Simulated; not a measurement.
A run of the program is set up as follows.

The input input.yaml:

```yaml
crystal:
  lattice:
    - [2.58699959, 0.0, 0.0]
    - [0.0, 2.58699959, 0.0]
    - [0.0, 0.0, 2.58699959]
  atoms:
    - { symbol: Ni, position: [0.5, 0.5, 0.5], spin: 1.0 }
    - { symbol: Be, position: [0.0, 0.0, 0.0] }
kpoints:
  mp_grid: { grid: [7, 7, 7] }
scf:
  occupations: { method: fermi_dirac, width: 0.05 }
hamiltonian:
  xc: pbe
  pseudopotentials: { kind: all_electron, lapw: { basis_error: 0.001 } }
  hubbard:
    sites: [{ species: Ni, l: d, u_eff: 4 }]
    double_counting: fll
    projectors: ortho-atomic
magnetization:
  spin_polarized: true
output:
  forces: true
  stress: true
  hubbard: {}
relax:
  f_tol: 0.02
  max_steps: 60
  cell: {}
```

Potentials or basis: all-electron LAPW, scalar-relativistic.

Launch:

```bash
$ dft run input.yaml --threads 2 --pin off --max-ram 6144MiB --backend cpu --events-out ev --progress --plain --runs-dir out
```

Q: Predict the band gap on the k mesh.

A: None (metal or under the smearing width).

Q: Estimate the relaxed volume.

A: 8.84 Å³/atom.

Q: Estimate the site moments.

A: Ni +0.10; Be +0.00 μB.

Final structure:
```
Ni Be
1.0
     2.60506    0.00000    0.00000
     0.00000    2.60506    0.00000
     0.00000    0.00000    2.60506
Ni Be
1 1
Direct
  0.50000 0.50000 0.50000
  0.00000 0.00000 0.00000
```

Caveat: the magnetic state may not be the lowest; the U is typed as a test and isn't derived for this compound. The state reached can hang on the start; a lower one may exist.

Time and hardware: the PBE+U cell relaxation behind this (2 atoms in its input) took 23 s of wall time on 2 threads of Arm Neoverse V2, with a peak memory of 0.36 GiB. The host was shared with other jobs. The program was a development build.
